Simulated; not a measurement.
**A vibration from a frozen displacement in CuI**

These are results of an electronic-structure code, DFT r2SCAN, scalar-relativistic, plane waves, PAW, not measurements. Cutoff 500 eV, Γ-centred 8×8×8 k-points, Gaussian smearing of 0.05 eV. Spin–orbit coupling is left out, which matters for the heavy elements here. No spin polarisation. Energies are free energies at this smearing, counted from the undisturbed cell; pressure is positive in compression.

The starting cell (as given, not relaxed at this level; it stands at -0.8 GPa):

```
Cu I
1.0
     0.00000    3.03150    3.03150
     3.03150    0.00000    3.03150
     3.03150    3.03150    0.00000
Cu I
1 1
Direct
  0.75000 0.75000 0.75000
  0.00000 0.00000 0.00000
```

Every I atom is moved by x along the Cartesian unit vector (-0.577, -0.577, -0.577); the cell and all other atoms stay fixed. The cell's volume is 55.72 Å³; the moved atoms weigh 126.904 u together and the others 63.546 u.

```csv
x (Å),ΔE (meV/cell),total force on the moved atoms along the move (eV/Å),pressure (GPa)
-0.2000,32.35,0.2679,-0.2562
-0.1500,19.85,0.2297,-0.4836
-0.1000,9.65,0.1755,-0.6646
-0.0500,2.64,0.1008,-0.7849
0.0000,0.00,0.0000,-0.8287
0.0500,3.20,-0.1342,-0.7789
0.1000,14.13,-0.3107,-0.6163
0.1500,35.16,-0.5401,-0.3203
0.1750,50.36,-0.6784,-0.1151
0.2000,69.24,-0.8350,0.1324
```

What frequency belongs to this motion?

The force constant is k = −dF/dx = 2.350 eV/Å², from the parabola through x = -0.0500, 0 and 0.0500. In every cell the moved atoms swing against the rest, so the mass is μ = m₁m₂/(m₁ + m₂) = 42.343 u, and ν̃ = 521.5 cm⁻¹ × √(|k|/μ) = 123 cm⁻¹. To first order in x, and within 1 %, the force on every atom lies along the move and, within each of the two groups, in proportion to the atom's mass, so this is itself a mode at the zone centre of this cell, taken without macroscopic field (the transverse frequency in a polar insulator).

How far does the harmonic law reach?

At x = -0.200 Å, kx²/2 = 47.01 meV against the computed 32.35 meV (-31.2 %): the well softens in this direction at large amplitude.

Cost: 10 runs of about 2.1 core-minutes in all, on Oxide Virtual Turin-like Processor (Zen 5) (shared hosts).